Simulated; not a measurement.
# Relaxing NbRh

Computed with an electronic-structure code, DFT PBEsol, scalar-relativistic, plane waves, PAW. Settings: 420 eV cutoff, 10×16×10 k-mesh, Gaussian smearing of 0.10 eV, no spin polarisation.

What was changed: relaxed at -2 GPa.

Command:

```bash
dft run input.yaml --threads 1 --pin off --max-ram 2560MiB --backend cpu --events-out ev --progress --plain --runs-dir out
```

Input:

```yaml
crystal:
  lattice:
    - [4.5461937978, 0.0, 0.0]
    - [0.0, 2.8210900347, 0.0]
    - [0.0, 0.0, 4.8956974239]
  atoms:
    - { symbol: Nb, position: [0.25, 0.0, 0.195086767] }
    - { symbol: Nb, position: [0.75, 0.0, 0.804913233] }
    - { symbol: Rh, position: [0.25, 0.5, 0.6866780074] }
    - { symbol: Rh, position: [0.75, 0.5, 0.3133219926] }
basis:
  ecutwfc: 420
kpoints:
  mp_grid: { grid: [10, 16, 10] }
hamiltonian:
  xc: pbesol
scf:
  occupations: { method: gaussian, width: 0.1 }
output:
  forces: true
  stress: true
  eigenvalues: true
  write_density: true
  write_potential: true
  elf: true
  volumetric_format: npy
relax:
  adjacent_minimum: "off"
  f_tol: 0.008
  max_steps: 50
  cell: { stress_tol: 0.08, p_target: -2.0 }
```

F is the free energy. Steps run on the plane waves of an earlier cell, but the last one, and at times one on the way, on a freshly chosen basis, so a repeated geometry can differ a little in energy. The relaxation lowers the enthalpy F + PV at the target pressure, so F itself can rise.

At step 2 F + PV rises: a step can overshoot before the optimiser corrects it.

Steps:

| step | F − F(1) (eV) | largest force component (eV/Å) | V (Å³/atom) | P (GPa) |
| --- | --- | --- | --- | --- |
| 1 | 0.0000 | 0.049 | 15.697 | -4.48 |
| 2 | -0.0106 | 0.041 | 15.213 | 3.02 |
| 3 | -0.0136 | 0.006 | 15.536 | -2.09 |
| 4 | -0.0140 | 0.003 | 15.530 | -2.00 |
| 5 | -0.0137 | 0.003 | 15.530 | -2.00 |

Relaxed structure:

```
CELL_PARAMETERS angstrom
4.52951 0.00000 0.00000
0.00000 2.81077 0.00000
0.00000 0.00000 4.87921
ATOMIC_POSITIONS crystal
Nb 0.25000 0.00000 0.19556
Nb 0.75000 0.00000 0.80444
Rh 0.25000 0.50000 0.68693
Rh 0.75000 0.50000 0.31307
```

Symmetry: Pmma, No. 51, orthorhombic system. Conventional cell: a = 4.530 Å, b = 2.811 Å, c = 4.879 Å, α = 90.00°, β = 90.00°, γ = 90.00°. Nb (site symmetry mm2) is surrounded by 8 Rh at 2.73 to 2.85 Å and 4 Nb at 2.81 to 2.96 Å. Rh (site symmetry mm2) has 8 Nb at 2.73 to 2.85 Å and 4 Rh at 2.81 to 2.91 Å as nearest neighbours.

The run converged. It took 89 s on 1 thread of Intel(R) Xeon(R) 6975P-C (Granite Rapids), with other jobs on the host, peak memory 0.82 GiB.